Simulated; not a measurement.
The system is HfBe2.

```
Hf Be
1.0
     3.77950    0.00000    0.00000
    -1.88975    3.27314    0.00000
     0.00000    0.00000    3.16996
Hf Be
1 2
Cartesian
  0.0000 0.0000 0.0000
  1.8898 1.0910 1.5850
  0.0000 2.1821 1.5850
```

The cell comes from a database or a generator and needn't be the stable form of this composition.

```yaml
Program: an electronic-structure code
Task: relaxation of cell and atoms
Functional: PBEsol
Dispersion: D3(BJ)-ATM
Potentials_or_basis: built-in PAW
Cutoff: "420 eV (not typed: the program's choice for these potentials)"
k_mesh: 8 × 8 × 8
Occupations: fermi-dirac, width 0.05 eV
Spin: no spin polarisation
```

At the start: volume 13.07 Å³/atom.

Problem. Where does the relaxation end?

Solution. It ends after 6 steps and the volume is 12.47 Å³/atom (-4.6 %); space group P6/mmm (No. 191, to 0.05 Å).

The path:
```csv
step,energy change (eV),largest force (eV/Å),volume (Å³)
1,0.0000,0.0000,39.22
2,-0.0066,0.0000,36.13
3,-0.0360,0.0000,37.44
4,-0.0367,0.0000,37.48
5,-0.0368,0.0000,37.42
6,-0.0364,0.0000,37.42
```

Final structure:
```cif
data_structure
_symmetry_space_group_name_H-M 'P 1'
_symmetry_Int_Tables_number 1
_cell_length_a 3.7330
_cell_length_b 3.7330
_cell_length_c 3.1010
_cell_angle_alpha 90.000
_cell_angle_beta 90.000
_cell_angle_gamma 120.000
_cell_volume 37.42
loop_
_atom_site_label
_atom_site_type_symbol
_atom_site_fract_x
_atom_site_fract_y
_atom_site_fract_z
_atom_site_occupancy
Hf1 Hf 0.00000 0.00000 0.00000 1
Be1 Be 0.66667 0.33333 0.50000 1
Be2 Be 0.33333 0.66667 0.50000 1
```

Caveat: the plane-wave basis is chosen anew once the cell has moved, so the energies of steps on either side of that aren't comparable; pairwise dispersion overbinds metals, which lowers pressure and volume; the PAW data sets come from PBE, with cores solved anew for the run's functional, which leaves a small shift of forces and pressure.

Timing: the run behind this (3 atoms in its input) needed 3.5 s of wall time on 2 threads of AMD EPYC 9R45 (Zen 5), with a peak memory of 0.43 GiB. The command was `dft run input.yaml --threads 2 --pin off --max-ram 5632MiB --backend cpu --events-out ev --progress --plain --runs-dir out`. The host was shared, so the time is rough. The program was a development build.
